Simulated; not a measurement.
# Cs2O: a single point and what it writes

The system is Cs2O, a database structure at a slightly changed volume. Wanted, at the geometry given: whether it is a metal or has a gap, how the charge is shared and how far the cell is from equilibrium.

All numbers below are computed with an electronic-structure code (DFT, PBE, no spin polarisation, plane waves, PAW).

### Step 1. The structure

It takes space group R-3m (No. 166, trigonal). Conventional cell: a = 4.262 Å, b = 4.262 Å, c = 19.017 Å, α = 90.00°, β = 90.00°, γ = 120.00°. Cs (site symmetry 3m) is surrounded by 3 O at 2.87 Å. O (site symmetry -3m) is surrounded by 6 Cs at 2.87 Å.

Symmetry-reduced, conventional setting; the input below types the cell that was run:

```cif
data_structure
_symmetry_space_group_name_H-M 'R-3m:H'
_symmetry_Int_Tables_number 166
_cell_length_a 4.2621
_cell_length_b 4.2621
_cell_length_c 19.0173
_cell_angle_alpha 90.000
_cell_angle_beta 90.000
_cell_angle_gamma 120.000
_cell_volume 299.18
loop_
_atom_site_label
_atom_site_type_symbol
_atom_site_symmetry_multiplicity
_atom_site_Wyckoff_symbol
_atom_site_fract_x
_atom_site_fract_y
_atom_site_fract_z
_atom_site_occupancy
Cs1 Cs 6 c 0.33333 0.66667 0.92267 1
O1 O 3 a 0.00000 0.00000 0.00000 1
```

It is a restart: the density comes from an earlier run on this cell.

### Step 2. The calculation

input.yaml

```yaml
crystal:
  lattice:
    - [2.13106, 3.6911, 0.0]
    - [-2.13106, 3.6911, 0.0]
    - [0.0, -2.460733, 6.339102]
  atoms:
    - { symbol: Cs, position: [0.256, 0.256, 0.768] }
    - { symbol: Cs, position: [0.744, 0.744, 0.232] }
    - { symbol: O, position: [0.0, 0.0, 0.0] }
  symmetry: { tolerance: 0.0003 }
kpoints:
  mp_grid: { grid: [7, 7, 7], shift: [0, 0, 0] }
  band_path:
    path:
      - [0.0, 0.0, 0.0]
      - [0.0, 0.0, 0.5]
      - [0.30821893, -0.30821893, 0.5]
      - [0.30821893, -0.38356214, 0.19178107]
      - [0.5, 0.0, 0.0]
      - [0.0, 0.0, 0.0]
      - [0.34589054, -0.34589054, 0.0]
      - [0.30821893, -0.34589054, 0.34589054]
      - [0.0, -0.5, 0.5]
      - [0.0, 0.0, 0.0]
    npoints: 6
magnetization:
  spin_polarized: false
scf:
  occupations: { method: gaussian, width: 0.149 }
  lower_state_search: "off"
  max_iter: 200
hamiltonian:
  pseudopotentials: { kind: paw }
  xc: pbe
basis:
  ecutwfc: 420
  fft_grid_basis: typed
output:
  forces: true
  stress: true
  eigenvalues: true
  bader: true
  populations: true
  elf: true
  write_potential: true
  volumetric_format: npy
  dos:
    e_range: [-12, 8]
    de: 0.05
    projected: { site_lists: { Cs: [Cs], O: [O] } }
checkpoint:
  read: saved_state
```

The log of the run, cut to the lines that bear on the results:

```text
Warning: crystal.lattice misses the space group found at crystal.symmetry.tolerance 3.0e-4 in a digit that the deck types, which is why this is a warning: making the lattice exact moves one of its numbers by a whole unit of that number's last typed decimal, or more. The operation that it [...]
Warning: checkpoint.read: basis.xc_grid differs: saved 1, current 2 (points along each axis for each point of the dense box; where the key is left out runs that use forces, runs that use the stress, dielectric runs by a finite field, finite-displacement phonons, runs of [...]
Warning: RAYON_NUM_THREADS=1 ignored (pool sized by the plan → 1); use --threads N
[...]
Pseudopotentials: kind: paw
Pseudopotential: Cs, paw, valence charge 9, recommended cutoff 420 eV (normal), Cs.paw
Pseudopotential: O, paw, valence charge 6, recommended cutoff 420 eV (normal), O.paw
Functional definition: PBE
[...]
Crystal: 3 atoms, lattice volume = 99.726 Å³
Basis set: ecut = 420 eV, 1953 PW (Γ), exchange–correlation on 60×60×96 points (8 copies of the dense FFT grid, shifted against one another)
Bands: 16, of which v1, the nominal top of the filled ones, is band 12 counted from 1 (11 counted from 0)
Symmetry: 12 space group operations
Space group: R-3m (ITA 166), of the structure as read, at distance tolerance 1.4e-3 Å
k-points: 44 of 343
[...]
SCF iter   1: F=—  HF=-11909.383843 eV  |F-HF|=—  |Δ(HF+E_count)|=         —  Δρ=4.33e-4  dr2=5.31e-5  ethr=1.57e-5  ⟨swp⟩=2.0  Hψ=5320  notcnv=0
[...]
SCF iter   6: F=-11909.384777 eV  HF=-11909.384777 eV  |F-HF|=4.75e-8  |Δ(HF+E_count)|=   2.71e-7  Δρ=4.29e-6  dr2=1.01e-8  ethr=4.17e-10  ⟨swp⟩=10.2  Hψ=5458  notcnv=0
[...]
NSCF: frozen V_eff on 55 k-points
SCF converged after 6 iterations
Free energy (F): -11909.384777 eV
[...]
E sigma→0 (E₀):  -11909.384777 eV
Fermi energy:    6.832665 eV
[...]
--- Forces (eV/Å), atoms counted from 1 ---
  atom   1  Cs     0.00000000    -0.00000000    -0.00471310
  atom   2  Cs    -0.00000000     0.00000000     0.00471310
  atom   3  O     -0.00000000    -0.00000000     0.00000000
[...]
--- Stress (GPa, compression-positive) ---
        0.643031      -0.000000       0.000000
       -0.000000       0.643031       0.000000
        0.000000       0.000000       1.271310
  P = ⅓ Tr σ = 0.8525 GPa (8.525 kbar)
--- Band table (eV; the first three rows and the last of 44) ---
  k-point 0: bands = ["-15.4163", "-15.0671", "-8.4154", "-2.7595", "-1.7534", "-1.7534", "-1.5026", "-1.5026", "-1.3562", "5.3359", "5.6453", "5.6453", "7.3864", "9.8537", "10.9683", "10.9683"]
[...]
--- Löwdin populations: 3 sites ---
  site symbol       q [e]
     0     Cs      8.1370
     1     Cs      8.1370
     2      O      7.2895
  spilling = 0.018192 (of n_electrons = 24.000000)
--- Bader charges: 3 sites ---
  site symbol  charge [e]  shift [e]
     0     Cs      0.6856     0.0000
     1     Cs      0.6856     0.0000
     2      O     -1.3713     0.0000
  estimated error of the sums over rays = 3.5e-4 e
```

Wall time 14 s (1 thread, shared host); peak memory 0.42 GiB.

### Step 3. Forces and stress

The largest force is 0.005 eV/Å.

Diagonalising the stress gives 0.64, 0.64, 1.27 GPa, so P = 0.85 GPa (positive in compression).

### Step 4. The band path (bands.tsv)

Levels near the valence-band top on the mesh at the path's corners (eV):

```tsv
point	band 10	band 11	band 12	band 13	band 14	band 15
Γ	-0.89	-0.58	-0.58	1.16	3.63	4.74
T	-0.92	-0.56	-0.56	2.55	3.13	4.51
H2	-0.36	-0.13	-0.12	3.05	3.21	3.58
H0	-0.36	-0.13	-0.12	3.05	3.21	3.58
L	-0.50	-0.21	0.03	3.00	3.34	4.26
Γ	-0.89	-0.58	-0.58	1.16	3.63	4.74
S0	-0.32	-0.16	-0.12	3.01	3.24	3.71
S2	-0.32	-0.16	-0.12	3.01	3.24	3.71
F	-0.62	-0.31	-0.03	2.40	2.60	3.30
Γ	-0.89	-0.58	-0.58	1.16	3.63	4.74
```

The same bands between the corners:

```
distance (1/Å)  band 12  band 13
          0.00    -0.58     1.16
          0.17    -0.57     1.41
          0.33    -0.56     2.03
          0.50    -0.56     2.55
          0.80    -0.43     2.41
          1.10    -0.18     2.72
          1.40    -0.12     3.05
          1.52    -0.12     3.02
          1.64    -0.12     3.02
          1.76    -0.12     3.05
          1.95    -0.13     2.91
          2.14    -0.02     2.93
          2.32     0.03     3.00
          2.61    -0.14     2.58
          2.90    -0.48     1.85
          3.19    -0.58     1.16
          3.53    -0.39     2.07
          3.87    -0.14     2.69
          4.21    -0.12     3.01
          4.32    -0.12     3.00
          4.44    -0.12     3.00
          4.55    -0.12     3.01
          4.70    -0.07     2.81
          4.85    -0.04     2.52
          5.00    -0.03     2.40
          5.31    -0.15     2.73
          5.61    -0.47     1.95
          5.92    -0.58     1.16
```

### Step 5. States by energy

Counts of states in windows (eV from the Fermi level; tetrahedra), total and projected:

```tsv
from	to	total	Cs s	Cs p	O p
-1.5	-1.0	2.27	0.17	0.04	1.91
-1.0	-0.5	3.72	0.07	0.12	3.29
-0.5	0.0	0.00	0.00	0.00	0.00
0.0	0.5	0.00	0.00	0.00	0.00
0.5	1.0	0.02	0.01	0.00	0.00
1.0	1.5	0.13	0.10	0.01	0.01
1.5	2.0	0.68	0.43	0.05	0.05
```

On the mesh the valence top lies at -0.61 eV and the conduction bottom at 0.55 eV on this scale.

### Step 6. How the electrons are shared

Gathered by element (positive charge: electrons given up): Löwdin charges also hold the electrons that the projection spills.

```tsv
element	atoms	Bader charge (e)	Bader volume (Å³)	Löwdin charge (e)
Cs	2	+0.69	40.2	+0.86
O	1	-1.37	19.1	-1.29
```

Löwdin charges rest on a small set of atomic orbitals that misses 1.8 % of the electrons, so they need not add up to the cell's charge and can differ from Bader's even in sign.

### Step 7. Maps of the fields

Maps in the plane spanned by a and b at height 0.232 along c (axes of the input's cell), one cell: a runs left to right (13 points from zero), b bottom to top (13 points), 60° apart. Near the nuclei they are pseudo-fields.

Valence density. Ten steps from '0' (0.01 e/Å³) to '9' (1.16 e/Å³), finer at the low end (step k begins (100^(k/10) - 1)/99 of the way up):
```
4333468999986
6422368998998
7532357995499
9632236998589
9742124799999
9752002579999
7642000246788
6532000023566
4332100012334
3322222222223
3332334543323
3333356776543
3333467999764
```

ELF. Ten even steps from '0' (0.00) to '9' (0.91):
```
1010159999995
5000059951599
9300039950059
9720027992019
9950004999559
9961001699999
9751000147999
5320000002355
1000000000001
0000001100000
2210025652001
2320037997300
0220159999951
```

Atoms within 0.2 Å of the plane, in fractions of a and b: Cs at (0.74, 0.74).

Along short contacts, where the density is least:

```tsv
contact	length (Å)	minimum at (fraction)	density (e/Å³)	ELF
Cs1–O3	2.867	0.55	0.175	0.11
```

```
fraction  Cs1–O3
     0.2    1.04
     0.3   0.959
     0.4    0.44
     0.5   0.192
     0.6   0.215
     0.7   0.575
     0.8    2.14
```

(Smooth valence density in e/Å³ at fractions of each contact.)

### Step 8. Summary of results

| quantity | value |
| --- | --- |
| largest force | 0.005 eV/Å |
| pressure | 0.9 GPa |
| formation energy (elements from separate runs) | -0.96 eV/atom |
| gap (mesh and path) | 1.13 eV, indirect |
| least direct gap | 1.74 eV |
| Bader charges | Cs +0.69, O -1.37 e |

There is a gap of 1.13 eV, with the least direct gap at 1.74 eV; within 0.7 eV of the edges the states project mainly on O p (87 %) below and Cs s (76 %) above. A semilocal functional usually gives too small a gap. At the density minimum between Cs and O (2.87 Å) the ELF is 0.11 and the density 0.17 e/Å³, a closed-shell (ionic or weak) contact. Cs loses most charge (+0.69 e on average) and O gains most (-1.37 e). The atoms are nearly at rest.
